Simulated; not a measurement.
Ba₂HN (from a published structure, hydrogen sites as listed), relaxed with r2SCAN in a plane-wave code. The symmetry is R-3m (No. 166, trigonal); conventional cell a = 4.008 Å, c = 20.719 Å, 24.02 Å³ an atom. Around Ba lie 3 N at 2.76 Å and 3 H at 3.03 Å; around H lie 6 Ba at 3.03 Å; around N lie 6 Ba at 2.76 Å.

The axes x, y and z are those of this cell:
```yaml
crystal:
  lattice:
    - [2.00378, 1.15689, 6.90649]
    - [-2.00378, 1.15689, 6.90649]
    - [0.00000, -2.31377, 6.90649]
  atoms:
    - { symbol: Ba, position: [0.23908, 0.23908, 0.23908] }
    - { symbol: Ba, position: [0.76092, 0.76092, 0.76092] }
    - { symbol: H, position: [0.00000, 0.00000, 0.00000] }
    - { symbol: N, position: [0.50000, 0.50000, 0.50000] }
```

Unstrained: The PBE gap is indirect, 1.102 eV (k = (1/4, -1/2, -1/4) to F), below the direct gap of 1.396 eV at L. The r2SCAN gap is indirect, 1.349 eV (k = (1/4, -1/2, -1/4) to F), below the direct gap of 1.632 eV at L. With HSE06 the valence top lies at k = (1/4, -1/2, -1/4) and the conduction bottom at F, 1.980 eV higher; the smallest vertical gap, at L, is 2.242 eV. Meshes: PBE 8×8×8, r2SCAN 8×8×8, HSE06 6×6×6. Strains are changes of length per length. After each strain the atoms were relaxed again with r2SCAN in this cell and within any symmetry left, so distortions that break it or need a larger cell weren't tested; points keep the names that they have in the unstrained zone. Computed at 0 K without zero-point motion; spin polarisation is off.

(1) Estimate what biaxial +2.73 % in x and y, z held does to the gap.

(2) Apply uniaxial +3.83 % along y, other directions held. How far does the gap move, against the unstrained cell?

(3) Apply isotropic -2.18 % on every length. How far does the gap move, against the unstrained cell?

(4) Estimate what epitaxial -2.69 % in the xy plane, free normal strain +1.75 % does to the gap.

(5) Order the strained cells by their HSE06 gap, smallest first.
A. biaxial +2.73 % in x and y, z held
B. isotropic -2.18 % on every length
C. uniaxial +3.83 % along y, other directions held
D. epitaxial -2.69 % in the xy plane

Answers

(1) PBE: the gap goes from 1.102 to 1.196 eV (+0.094 eV); the edges go from (1/4, -1/2, -1/4) → F to L → F. r2SCAN: the gap goes from 1.349 to 1.427 eV (+0.079 eV); the edges go from (1/4, -1/2, -1/4) → F to L → F. HSE06: the gap goes from 1.980 to 2.068 eV (+0.088 eV); the edges go from (1/4, -1/2, -1/4) → F to L → F. The r2SCAN energy rises by 10.3 meV an atom.

(2) PBE: the gap goes from 1.102 to 1.124 eV (+0.022 eV); the edges go from (1/4, -1/2, -1/4) → F to (0.245, -0.245, -1/2) → F. r2SCAN: the gap goes from 1.349 to 1.354 eV (+0.005 eV); the edges go from (1/4, -1/2, -1/4) → F to L → F. HSE06: the gap goes from 1.980 to 2.003 eV (+0.023 eV); the edges go from (1/4, -1/2, -1/4) → F to (0.245, -0.245, -1/2) → F. The r2SCAN energy rises by 7.4 meV an atom.

(3) PBE: the gap goes from 1.102 to 0.937 eV (-0.166 eV). r2SCAN: the gap goes from 1.349 to 1.183 eV (-0.166 eV). HSE06: the gap goes from 1.980 to 1.813 eV (-0.167 eV). The r2SCAN energy rises by 12.1 meV an atom.

(4) PBE: the gap goes from 1.102 to 1.033 eV (-0.069 eV). r2SCAN: the gap goes from 1.349 to 1.287 eV (-0.062 eV). HSE06: the gap goes from 1.980 to 1.919 eV (-0.061 eV). The r2SCAN energy rises by 9.5 meV an atom.

(5) B (1.81 eV), D (1.92 eV), C (2.00 eV), A (2.07 eV).

Spin-orbit coupling is left out.

Where an edge lies off the special points, it is a point of the mesh or the k point where a search put PBE's edge or least direct gap, reused for the other functionals, whose own edges may lie a little apart.

Coordinates of k points refer to the reciprocal vectors of the primitive cell of the runs.

Wall times with 4 atoms in the input: PBE single point (5 runs), 1.8 to 4.3 s each; r2SCAN single point (5 runs), 4.8 to 11 s each; HSE06 single point (5 runs), 2.3 to 3.4 min each. They ran on 4 threads of Arm Neoverse V2. Launch command: `dft run input.yaml --threads 4 --pin off --max-ram 4608MiB --backend cpu --events-out ev --progress --plain --runs-dir out`. The times give a sense of scale, and aren't a controlled comparison. The hosts were shared with other jobs. The program was a development build.
